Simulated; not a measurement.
Set up this calculation, as the native input.

```yaml
Task: band structure
Functional: PBEsol
Potentials_or_basis: built-in PAW
Cutoff: "420 eV (not typed: the program's choice for these potentials)"
k_mesh: 10 × 10 × 9
Occupations: fermi-dirac, width 0.05 eV
Spin: no spin polarisation
Path: "[[\"G\", \"M\", \"K\", \"G\", \"A\", \"L\", \"H\", \"A\"], [\"L\", \"M\"], [\"K\", \"H\"]]"
Points_for_each_segment_of_the_path: 14
```

B2W:

```
CELL_PARAMETERS angstrom
3.02000 0.00000 0.00000
-1.51000 2.61540 0.00000
0.00000 0.00000 3.05000
ATOMIC_POSITIONS crystal
W 0.00000 0.00000 0.00000
B 0.66667 0.33333 0.50000
B 0.33333 0.66667 0.50000
```

One way to write it, as run:

input.yaml

```yaml
crystal:
  lattice:
    - [3.02, 0.0, 0.0]
    - [-1.51, 2.6153967194, 0.0]
    - [0.0, 0.0, 3.05]
  atoms:
    - { symbol: W, position: [0.0, 0.0, 0.0] }
    - { symbol: B, position: [0.6666666667, 0.3333333333, 0.5] }
    - { symbol: B, position: [0.3333333333, 0.6666666667, 0.5] }
hamiltonian:
  xc: pbesol
  pseudopotentials: { kind: paw }
kpoints:
  mp_grid: { grid: [10, 10, 9] }
  band_path:
    path:
      - [[0.0, 0.0, 0.0], [0.5, 0.0, 0.0], [0.3333333333, 0.3333333333, 0.0], [0.0, 0.0, 0.0], [0.0, 0.0, 0.5], [0.5, 0.0, 0.5], [0.3333333333, 0.3333333333, 0.5], [0.0, 0.0, 0.5]]
      - [[0.5, 0.0, 0.5], [0.5, 0.0, 0.0]]
      - [[0.3333333333, 0.3333333333, 0.0], [0.3333333333, 0.3333333333, 0.5]]
    npoints: 14
scf:
  occupations: { method: fermi_dirac, width: 0.05 }
  n_extra_bands: 7
output:
  forces: true
  stress: true
  eigenvalues: true
  fatbands: true
```

Potentials or basis: built-in PAW.

Launch:

```sh
$ dft run input.yaml --threads 2 --pin off --max-ram 5632MiB --backend cpu --events-out ev --progress --plain --runs-dir out
```

It gave:

* Pressure: 29.7 GPa
* Band gap on the k mesh: none (metal or under the smearing width)

Caveat: the pressure on the cell as given is tens of GPa; spin-orbit coupling is left out, which moves the levels of the heavy elements; the PAW data sets come from PBE, with cores solved anew for the run's functional, which leaves a small shift of forces and pressure.

It took 1.1 s on 2 threads of Intel(R) Xeon(R) 6975P-C (Granite Rapids), on a shared host, peak memory 0.33 GiB.
